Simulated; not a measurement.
# Bi2Te2S (Tetradymite) under changes of volume

One of the cells (32.482 Å³/atom); the others are scaled copies at fixed shape and fractional positions:

```
Bi Te S
1.0
     2.16272    1.24864   10.02359
    -2.16272    1.24864   10.02359
     0.00000   -2.49729   10.02359
Bi Te S
2 2 1
Cartesian
  0.0000 0.0000 11.7877
  0.0000 0.0000 18.2830
  0.0000 0.0000 23.6958
  0.0000 0.0000 6.3750
  0.0000 0.0000 0.0000
```

```yaml
Program: an electronic-structure code
Functional: PBE
Potentials_or_basis: built-in PAW
Cutoff: "420 eV (not typed: the program's choice for these potentials)"
k_mesh: 7 × 7 × 7
Occupations: fermi-dirac, width 0.05 eV
Spin: no spin polarisation
```

```tsv
volume (Å³/atom)	energy over the lowest point (meV/atom)	pressure (GPa)	gap on the mesh (eV)	largest force (eV/Å)
30.533	?	?	?	?
31.183	0.00	0.5	0.19	0.477
31.832	0.33	-0.6	0.21	0.598
32.482	4.85	-1.6	0.23	0.710
33.132	13.10	-2.5	0.26	0.813
33.781	24.68	-3.2	0.28	0.909
34.431	39.22	-3.9	0.29	0.997
```

Task: What does the run at 30.533 Å³/atom give?

Result: Energy over the lowest point 4.36 meV/atom; pressure 1.7 GPa; gap on the mesh 0.16 eV; largest force 0.346 eV/Å.

Worked out: A Birch-Murnaghan fit of order 3 (a polynomial in V^(-2/3)) to the other rows has its minimum at 31.46 Å³/atom with B0 = V·E''(V) = 53 GPa and B' = 4.6 at fixed shape and positions, which overstates the stiffness. It gives 4.38 meV/atom at 30.533 Å³/atom, against the run's 4.36, and -dE/dV = 1.7 GPa, against 1.7. A straight line through the other rows of the gap, of slope 1.07 eV per unit of ln V (its deformation potential), extrapolates to 0.17 eV, against the run's 0.16.

Energies are extrapolated to zero smearing.

Caveats: odd divisions of the mesh miss points on the zone boundary, where band edges often lie, so the gap on the mesh can be too wide; spin-orbit coupling is left out, which as a rule narrows the gap of such compounds by several tenths of an eV.

A mesh can miss the band edges.

Time and hardware: 7 timed runs behind this (PBE single point; inputs of 5 atoms) took 7.9 to 14 s of wall time each (median 8.9 s), on 2 threads of AMD EPYC 7R43 (Zen 3). Launch command: `dft run input.yaml --threads 2 --pin off --max-ram 5120MiB --backend cpu --events-out ev --progress --plain --runs-dir out`. The hosts were shared, and the program was a development build.
